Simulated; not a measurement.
# InAs (F-43m): settings compared

Aim: see how the results for InAs move with the level of theory and the settings. Levels: PBE, PBEsol. Tasks: elastic constants, phonons, band structure.

Everything below comes from runs of the program. Logs are shortened: lines on timing, memory, paths and dates and some standing lists are left out, and cuts for length are marked.

**Experimental background.**

A printed reference work, data compilation reports, for a bulk crystal of InAs at 4.2 K: band gap 0.418 eV (direct).

How close the calculation comes is told below.

## (1) The structure

The structure is cubic, space group F-43m (No. 216). Conventional cell: a = 6.036 Å, b = 6.036 Å, c = 6.036 Å, α = 90.00°, β = 90.00°, γ = 90.00°. In (site symmetry -43m) has 4 As at 2.61 Å as nearest neighbours. As (site symmetry -43m) has 4 In at 2.61 Å as nearest neighbours.

## (2) Elastic constants, PBE

Input file input.yaml:

```yaml
crystal:
  lattice:
    - [0.0, 3.018, 3.018]
    - [3.018, 0.0, 3.018]
    - [3.018, 3.018, 0.0]
  atoms:
    - { symbol: In, position: [0.0, 0.0, 0.0] }
    - { symbol: As, position: [0.75, 0.75, 0.75] }
hamiltonian:
  xc: pbe
  pseudopotentials: { kind: paw }
kpoints:
  mp_grid: { grid: [6, 6, 6] }
scf:
  occupations: { method: fermi_dirac, width: 0.05 }
output:
  forces: true
  stress: true
elastic:
  mode: relaxed_ion
  stencil: two_point
```

Potentials or basis: built-in PAW.

Launch:

```
$ dft run input.yaml --threads 2 --pin off --max-ram 5632MiB --backend cpu --events-out ev --progress --plain --runs-dir out
```

What it wrote:

```text
Warning: RAYON_NUM_THREADS=2 ignored (pool sized by the plan → 2); use --threads N
Engine: dft, x86_64-unknown-linux-gnu
Pseudopotentials: kind: paw
Pseudopotential: In, paw, valence charge 13, recommended cutoff 420 eV (normal), In.paw
Pseudopotential: As, paw, valence charge 15, recommended cutoff 420 eV (normal), As.paw
Functional definition: PBE
  parameter kappa = 0.804
  parameter beta = 0.06672455060314922
  exchange = pbe_x(kappa = kappa, mu = beta*pi^2/3)
  correlation = pbe_c(beta = beta)
Crystal: 2 atoms, lattice volume = 54.978 Å³
Basis set: ecut = 420 eV, 1067 PW (Γ), exchange–correlation on 60×60×60 points (8 copies of the dense FFT grid, shifted against one another)
Bands: 18, of which v1, the nominal top of the filled ones, is band 14 counted from 1 (13 counted from 0)
Symmetry: 24 space group operations
Space group: F-43m (ITA 216), of the structure as read, at distance tolerance 3.8e-5 Å
k-points: 16 of 216 (time reversal used)
Non-local potential: In, projectors of the file, l = 0: 2, l = 1: 2, l = 2: 2, l = 3: 2
Non-local potential: As, projectors of the file, l = 0: 2, l = 1: 2, l = 2: 3, l = 3: 1
PAW form: soft (Blöchl's): semilocal exchange-correlation on the pseudo side does not see the compensation charge
PAW one-centre angular grid: In, 590 points (default); XC on 64 Gauss nodes
PAW one-centre angular grid: As, 590 points (default); XC on 64 Gauss nodes
Initial density: superposition of atomic densities (neutral atoms: chi_scale 0, normalization atom), corrected by the library's trained network
Initial wavefunctions: pseudopotential atomic-orbital guess
Functional: x = pbe(κ = 0.804, μ = 0.2195149727645171), c = pbe(β = 0.06672455060314922)
SCF iter   1: F=—  HF=-10454.400917 eV  |F-HF|=—  |Δ(HF+E_count)|=         —  Δρ=2.14e-3  dr2=5.38e-3  ethr=1.77e-3  ⟨swp⟩=6.0  Hψ=1390  notcnv=0
preconditioner: auto → none  [insulator: Δε(μ)=0.941 eV  Ē_g=14.777 eV  σ=0.050 eV  W_gap=0.67  n_scr=14 (ndim 8)  ℏωp=21.2 eV  f_vac=0.106  D(μ)=0.13/eV (n_scr^D=0)  ε∞_Penn≈3.1]
SCF iter   2: F=—  HF=-10454.398398 eV  |F-HF|=—  |Δ(HF+E_count)|=   2.52e-3  Δρ=9.59e-4  dr2=5.10e-4  ethr=1.92e-5  ⟨swp⟩=2.0  Hψ=622  notcnv=0
SCF iter   3: F=—  HF=-10454.398279 eV  |F-HF|=—  |Δ(HF+E_count)|=   1.19e-4  Δρ=2.70e-4  dr2=4.49e-5  ethr=1.82e-6  ⟨swp⟩=2.0  Hψ=433  notcnv=0
SCF iter   4: F=—  HF=-10454.398309 eV  |F-HF|=—  |Δ(HF+E_count)|=   3.05e-5  Δρ=8.90e-5  dr2=4.08e-6  ethr=1.60e-7  ⟨swp⟩=2.0  Hψ=353  notcnv=0
SCF iter   5: F=—  HF=-10454.398318 eV  |F-HF|=—  |Δ(HF+E_count)|=   8.80e-6  Δρ=3.17e-5  dr2=5.63e-7  ethr=1.46e-8  ⟨swp⟩=2.0  Hψ=513  notcnv=0
SCF iter   6: F=—  HF=-10454.398317 eV  |F-HF|=—  |Δ(HF+E_count)|=   7.93e-7  Δρ=6.01e-6  dr2=1.42e-8  ethr=2.01e-9  ⟨swp⟩=2.0  Hψ=513  notcnv=0
SCF iter   7: F=—  HF=-10454.398317 eV  |F-HF|=—  |Δ(HF+E_count)|=   5.46e-9  Δρ=1.59e-6  dr2=8.95e-10  ethr=5.07e-11  ⟨swp⟩=2.0  Hψ=513  notcnv=0
SCF iter   8: F=—  HF=-10454.398317 eV  |F-HF|=—  |Δ(HF+E_count)|=  2.44e-10  Δρ=5.85e-7  dr2=1.15e-10  ethr=3.20e-12  ⟨swp⟩=2.0  Hψ=500  notcnv=0
SCF iter   9: F=—  HF=-10454.398317 eV  |F-HF|=—  |Δ(HF+E_count)|=  1.06e-10  Δρ=9.42e-8  dr2=2.87e-12  ethr=4.12e-13 (applied; sched 1.00e-12)  ⟨swp⟩=2.0  Hψ=513  notcnv=0
SCF iter  10: F=-10454.398317 eV  HF=-10454.398317 eV  |F-HF|=3.64e-12  |Δ(HF+E_count)|=    0.00e0  Δρ=2.87e-9  dr2=2.93e-15  ethr=1.00e-12  ⟨swp⟩=3.9  Hψ=1212  notcnv=0
SCF 1 converged in 10 iterations: F = -10454.398317 eV  dr2 = 2.93e-15
Crystal: 2 atoms, lattice volume = 54.868 Å³
Symmetry: 8 space group operations
k-points: 30 of 216 (time reversal used)
Initial density: handed on by an earlier stage of this run
Initial wavefunctions: those handed on with the density
iter 1 solved again at ethr=3.67e-8 eV; its pass at ethr=3.10e-3 eV (dr2=1.03e-5 eV) is discarded
SCF iter   1: F=—  HF=-10454.395256 eV  |F-HF|=—  |Δ(HF+E_count)|=         —  Δρ=9.49e-5  dr2=5.76e-6  ethr=3.67e-8  ⟨swp⟩=3.1  Hψ=3185  notcnv=0
preconditioner: auto → none  [insulator: Δε(μ)=0.968 eV  Ē_g=14.769 eV  σ=0.050 eV  W_gap=0.65  n_scr=14 (ndim 8)  ℏωp=21.3 eV  f_vac=0.094  D(μ)=0.13/eV (n_scr^D=0)  ε∞_Penn≈3.1]
SCF iter   2: F=—  HF=-10454.395256 eV  |F-HF|=—  |Δ(HF+E_count)|=   1.53e-7  Δρ=4.47e-5  dr2=8.99e-7  ethr=2.06e-8  ⟨swp⟩=2.0  Hψ=636  notcnv=0
SCF iter   3: F=—  HF=-10454.395255 eV  |F-HF|=—  |Δ(HF+E_count)|=   3.40e-7  Δρ=1.35e-5  dr2=1.29e-7  ethr=3.21e-9  ⟨swp⟩=2.0  Hψ=956  notcnv=0
SCF iter   4: F=—  HF=-10454.395255 eV  |F-HF|=—  |Δ(HF+E_count)|=   5.18e-9  Δρ=3.39e-6  dr2=4.06e-9  ethr=4.62e-10  ⟨swp⟩=2.0  Hψ=961  notcnv=0
SCF iter   5: F=—  HF=-10454.395255 eV  |F-HF|=—  |Δ(HF+E_count)|=   3.90e-9  Δρ=6.49e-7  dr2=1.46e-10  ethr=1.45e-11  ⟨swp⟩=2.1  Hψ=675  notcnv=0
SCF iter   6: F=—  HF=-10454.395255 eV  |F-HF|=—  |Δ(HF+E_count)|=  2.36e-10  Δρ=1.70e-7  dr2=1.22e-11  ethr=5.23e-13 (applied; sched 1.00e-12)  ⟨swp⟩=2.0  Hψ=961  notcnv=0
SCF iter   7: F=—  HF=-10454.395255 eV  |F-HF|=—  |Δ(HF+E_count)|=  9.09e-12  Δρ=3.38e-8  dr2=4.51e-13  ethr=4.37e-14 (applied; sched 1.00e-12)  ⟨swp⟩=2.0  Hψ=961  notcnv=0
SCF iter   8: F=-10454.395255 eV  HF=-10454.395255 eV  |F-HF|=3.64e-12  |Δ(HF+E_count)|=  1.82e-12  Δρ=4.98e-9  dr2=7.92e-15  ethr=1.00e-12  ⟨swp⟩=4.9  Hψ=1806  notcnv=0
SCF 2 converged in 8 iterations: F = -10454.395255 eV  dr2 = 7.92e-15
Crystal: 2 atoms, lattice volume = 55.088 Å³
iter 1 solved again at ethr=3.41e-12 eV; its pass at ethr=3.10e-3 eV (dr2=9.54e-10 eV) is discarded
SCF iter   1: F=—  HF=-10454.401241 eV  |F-HF|=—  |Δ(HF+E_count)|=         —  Δρ=2.79e-6  dr2=7.80e-10  ethr=3.41e-12  ⟨swp⟩=3.1  Hψ=3317  notcnv=0
[... 16 lines left out ...]
SCF iter   6: F=—  HF=-10454.398268 eV  |F-HF|=—  |Δ(HF+E_count)|=   2.18e-9  Δρ=1.19e-6  dr2=9.22e-10  ethr=7.32e-11  ⟨swp⟩=2.0  Hψ=1473  notcnv=0
SCF iter   7: F=—  HF=-10454.398268 eV  |F-HF|=—  |Δ(HF+E_count)|=  5.88e-10  Δρ=5.40e-7  dr2=1.90e-10  ethr=3.29e-12  ⟨swp⟩=2.0  Hψ=1473  notcnv=0
SCF iter   8: F=—  HF=-10454.398268 eV  |F-HF|=—  |Δ(HF+E_count)|=  2.91e-11  Δρ=8.97e-8  dr2=2.61e-12  ethr=6.80e-13 (applied; sched 1.00e-12)  ⟨swp⟩=3.0  Hψ=1475  notcnv=0
SCF iter   9: F=—  HF=-10454.398268 eV  |F-HF|=—  |Δ(HF+E_count)|=  3.64e-12  Δρ=1.72e-8  dr2=1.22e-13  ethr=9.31e-15 (applied; sched 1.00e-12)  ⟨swp⟩=2.0  Hψ=1472  notcnv=0
SCF iter  10: F=-10454.398268 eV  HF=-10454.398268 eV  |F-HF|=1.82e-12  |Δ(HF+E_count)|=  3.64e-12  Δρ=5.29e-9  dr2=1.02e-14  ethr=1.00e-12  ⟨swp⟩=4.0  Hψ=2732  notcnv=0
SCF 4 converged in 10 iterations: F = -10454.398268 eV  dr2 = 1.02e-14
relax step   1: F+E_penalty+E_count = -10454.39826815 eV  Δ(F+E_penalty+E_count) = +0.000e0 eV  max|allowed force component| = 1.856e-2 eV/Å  Δτ_max = 0.0000 Å  (10 SCF iters, accepted)
iter 1 solved again at ethr=1.96e-8 eV; its pass at ethr=3.10e-3 eV (dr2=5.49e-6 eV) is discarded
SCF iter   1: F=—  HF=-10454.398289 eV  |F-HF|=—  |Δ(HF+E_count)|=         —  Δρ=1.36e-4  dr2=5.54e-6  ethr=1.96e-8  ⟨swp⟩=2.1  Hψ=4128  notcnv=0
preconditioner: auto → none  [insulator: Δε(μ)=0.951 eV  Ē_g=14.760 eV  σ=0.050 eV  W_gap=0.64  n_scr=14 (ndim 8)  ℏωp=21.2 eV  f_vac=0.096  D(μ)=0.13/eV (n_scr^D=0)  ε∞_Penn≈3.1]
[... 38 lines left out ...]
SCF iter   1: F=—  HF=-10454.398291 eV  |F-HF|=—  |Δ(HF+E_count)|=         —  Δρ=9.58e-5  dr2=2.74e-6  ethr=9.70e-9  ⟨swp⟩=2.1  Hψ=4137  notcnv=0
SCF iter   2: F=—  HF=-10454.398290 eV  |F-HF|=—  |Δ(HF+E_count)|=   1.13e-6  Δρ=3.43e-5  dr2=3.76e-7  ethr=9.70e-9  ⟨swp⟩=2.0  Hψ=1058  notcnv=0
SCF iter   3: F=—  HF=-10454.398290 eV  |F-HF|=—  |Δ(HF+E_count)|=   7.10e-9  Δρ=9.61e-6  dr2=2.29e-8  ethr=1.34e-9  ⟨swp⟩=2.1  Hψ=1239  notcnv=0
SCF iter   4: F=—  HF=-10454.398290 eV  |F-HF|=—  |Δ(HF+E_count)|=   4.37e-9  Δρ=1.69e-6  dr2=5.92e-10  ethr=8.19e-11  ⟨swp⟩=2.0  Hψ=1079  notcnv=0
SCF iter   5: F=—  HF=-10454.398290 eV  |F-HF|=—  |Δ(HF+E_count)|=  4.26e-10  Δρ=1.86e-7  dr2=1.92e-11  ethr=2.11e-12  ⟨swp⟩=3.0  Hψ=1266  notcnv=0
SCF iter   6: F=—  HF=-10454.398290 eV  |F-HF|=—  |Δ(HF+E_count)|=    0.00e0  Δρ=4.73e-8  dr2=9.37e-13  ethr=6.87e-14 (applied; sched 1.00e-12)  ⟨swp⟩=2.0  Hψ=1465  notcnv=0
SCF iter   7: F=—  HF=-10454.398290 eV  |F-HF|=—  |Δ(HF+E_count)|=    0.00e0  Δρ=1.73e-8  dr2=2.56e-13  ethr=1.00e-12  ⟨swp⟩=5.0  Hψ=3060  notcnv=0
SCF iter   8: F=-10454.398290 eV  HF=-10454.398290 eV  |F-HF|=0.00e0  |Δ(HF+E_count)|=    0.00e0  Δρ=3.29e-9  dr2=3.36e-15  ethr=1.00e-12  ⟨swp⟩=4.4  Hψ=2654  notcnv=0
SCF 9 converged in 8 iterations: F = -10454.398290 eV  dr2 = 3.36e-15
relax step   2: F+E_penalty+E_count = -10454.39829020 eV  Δ(F+E_penalty+E_count) = -2.204e-5 eV  max|allowed force component| = 3.253e-6 eV/Å  Δτ_max = 0.0012 Å  (8 SCF iters, accepted)
iter 1 solved again at ethr=1.00e-12 eV; its pass at ethr=3.10e-3 eV (dr2=2.41e-13 eV) is discarded
SCF iter   1: F=—  HF=-10454.398291 eV  |F-HF|=—  |Δ(HF+E_count)|=         —  Δρ=2.74e-8  dr2=1.79e-13  ethr=1.00e-12  ⟨swp⟩=2.0  Hψ=4409  notcnv=0
SCF iter   2: F=—  HF=-10454.398290 eV  |F-HF|=—  |Δ(HF+E_count)|=   4.01e-7  Δρ=1.69e-8  dr2=1.37e-13  ethr=6.39e-16 (applied; sched 1.00e-12)  ⟨swp⟩=3.0  Hψ=1658  notcnv=0
SCF iter   3: F=-10454.398290 eV  HF=-10454.398290 eV  |F-HF|=0.00e0  |Δ(HF+E_count)|=  1.82e-12  Δρ=1.02e-8  dr2=3.29e-14  ethr=1.00e-12  ⟨swp⟩=3.0  Hψ=2624  notcnv=0
SCF 10 converged in 3 iterations: F = -10454.398290 eV  dr2 = 3.29e-14
SCF converged after 10 iterations
Free energy (F): -10454.398317 eV
Harris-Foulkes:  -10454.398317 eV  (|F-HF|=3.64e-12)
Internal energy: -10454.397352 eV  (E = F + TS)
E sigma→0 (E₀):  -10454.397835 eV
Entropy (-TS):   -0.000965 eV (-0.482 meV/atom)
Fermi energy:    7.964634 eV
--- Per-component energies (eV) ---
  E_band       = -309.705254
  E_kinetic    = 347.450814
  E_local      = -3267.871913  (includes V_loc(G=0)·N_el)
  E_nonlocal   = -303.257597
  E_hartree    = 1582.675961
  E_xc         = -294.808519
  E_vxc        = -178.998414  (∫ρ·V_xc dr)
  E_paw        = -5990.786715  (= ΣΔE_a)
  E_vpaw       = -72.380098  (= ΣTr[D̂ρ^β])
  E_aug_tail   = 0.000035  (compensation charges beyond the density's cutoff)
  E_ewald      = -2527.799418
  E_smearing   = -0.000965  (= −TS)
  E_closure    = 0.000000  (closes the sum)
  Σ components = -10454.398317   (vs F -10454.398317, Δ=0.00e0)
--- Forces (eV/Å), atoms counted from 1 ---
  atom   1  In    -0.00000000     0.00000000     0.00000000
  atom   2  As     0.00000000     0.00000000    -0.00000000
  max |Σ_I F_I| component: 2.54e-16 eV/Å
--- Stress (GPa, compression-positive) ---
        4.357840       0.000000      -0.000000
       -0.000000       4.357840       0.000000
        0.000000       0.000000       4.357840
  P = ⅓ Tr σ = 4.3578 GPa (43.578 kbar)
--- Band table (eV; the first three rows and the last of 16) ---
  k-point 0: bands = ["-27.0400", "-27.0400", "-27.0400", "-27.0319", "-27.0319", "-6.4762", "-6.4762", "-6.4762", "-6.3484", "-6.3484", "-3.9714", "7.7554", "7.9278", "7.9278", "7.9278", "11.8439", "11.8439", "11.8439"]
  k-point 1: bands = ["-27.0400", "-27.0399", "-27.0399", "-27.0319", "-27.0319", "-6.5110", "-6.4662", "-6.4662", "-6.3484", "-6.3484", "-3.6861", "5.4230", "7.6119", "7.6119", "9.1908", "12.2585", "12.2907", "12.2907"]
  k-point 2: bands = ["-27.0401", "-27.0398", "-27.0398", "-27.0318", "-27.0318", "-6.5739", "-6.4498", "-6.4498", "-6.3446", "-6.3446", "-2.9766", "3.1780", "7.1298", "7.1298", "9.0519", "12.6554", "12.6554", "14.0972"]
  k-point 15: bands = ["-27.0402", "-27.0397", "-27.0395", "-27.0320", "-27.0316", "-6.6457", "-6.4160", "-6.3995", "-6.3705", "-6.3353", "-1.8997", "2.1764", "5.1013", "5.1568", "11.0182", "11.3827", "14.3878", "14.9372"]
--- Elastic constants: 2 strain directions × 2 members + reference (group order 24) ---
  dense FFT box of the reference and of every strained cell: 30×30×30
  strains applied: 11, 23; error gains: componentwise 1.00 (the most a stress slope's error grows in a printed constant), spectral 1.73 (1 for all six strains in a standard setting)
  C = ∂σ_k/∂η_j (tension-positive GPa; Voigt order 11 22 33 23 13 12):
        87.952     58.319     58.319     -0.000      0.000      0.000
        58.319     87.952     58.319     -0.000      0.000      0.000
        58.319     58.319     87.952     -0.000      0.000      0.000
         0.000     -0.000     -0.000     31.590     -0.000      0.000
         0.000      0.000     -0.000      0.000     31.590     -0.000
        -0.000      0.000      0.000      0.000     -0.000     31.590
  reference stress σ⁰ (GPa):     -4.358     -4.358     -4.358     -0.000      0.000      0.000
  C* (energy form; C + prestress term) asymmetry max|C*_kj − C*_jk| = 7.105e-15 GPa — a small one proves nothing (zero by symmetry where the batch's group is 432, −43m or m−3m); a large one is finite-difference/SCF noise where every solve meets its electron count
  moduli (Voigt/Reuss/Hill, GPa): K = 68.20/68.20/68.20   G = 24.88/21.74/23.31   E = 62.78   ν = 0.347
  mechanically stable: yes (min eigenvalue of sym C = 29.63 GPa)
  strain η (Voigt 11):  stress-route row diagonal C_11 = 87.95 GPa, energy-path curvature d²(F+E_count+ΔE)/dδ²/Ω₀ = 88.00 GPa
         δ    σ_11 (GPa)             F (eV)   n_scf  n_hpsi   n_pw
    -2.000e-3      -4.5342      -10454.3952555       8   10509   1090   relax 0 steps, max|allowed force component| 5.85e-17 eV/Å
     2.000e-3      -4.1824      -10454.4012401       5    7984   1098   relax 0 steps, max|allowed force component| 9.63e-17 eV/Å
  strain η (Voigt 23):  stress-route row diagonal C_44 = 31.59 GPa, energy-path curvature d²(F+E_count+ΔE)/dδ²/Ω₀ = 33.85 GPa
         δ    σ_23 (GPa)             F (eV)   n_scf  n_hpsi   n_pw
    -2.000e-3      -0.0632      -10454.3982902       3    9257   1090   relax 3 steps, max|allowed force component| 9.74e-7 eV/Å
     2.000e-3       0.0632      -10454.3982902       3    9243   1090   relax 2 steps, max|allowed force component| 3.25e-6 eV/Å
```

Run time: 22 s. Hardware: 2 threads of Intel Xeon at 2.70GHz, shared host; peak memory 0.43 GiB.

What came out:

| Property | Result |
| --- | --- |
| Free energy | -10454.3983 eV |
| Pressure | 4.4 GPa |
| Band gap on the k mesh | none (metal or under the smearing width) |
| Elastic constants C11, C12, C44 | 88, 58, 32 GPa |
| Voigt bulk modulus | 68 GPa |

Levels at points of the mesh, in eV from the Fermi level:
| k point | band 10 | band 11 | band 12 | band 13 | band 14 | band 15 | band 16 | band 17 | band 18 |
| --- | --- | --- | --- | --- | --- | --- | --- | --- | --- |
| (0.00, 0.00, 0.00) | -14.31 | -11.94 | -0.21 | -0.04 | -0.04 | -0.04 | 3.88 | 3.88 | 3.88 |
| (0.00, 0.00, -0.50) | -14.30 | -10.45 | -5.82 | -1.03 | -1.03 | 0.93 | 4.65 | 4.65 | 6.83 |
| (0.00, -0.50, -0.50) | -14.29 | -9.90 | -5.89 | -2.38 | -2.38 | 1.50 | 2.03 | 9.18 | 9.28 |

Elastic tensor in Voigt notation (GPa, in the Cartesian axes of the cell as first typed):
```
88 58 58  0  0  0
58 88 58  0  0  0
58 58 88  0  0  0
 0  0  0 32  0  0
 0  0  0  0 32  0
 0  0  0  0  0 32
```

Caveat: the cell is more than 3 GPa from zero pressure, which shifts response properties; elastic constants of metals need much finer meshes, so these are rough; this crystal is a semiconductor, whose small gap the functional closes, so the metal is an error of the method.

(Part 1 of 3 ends here.)
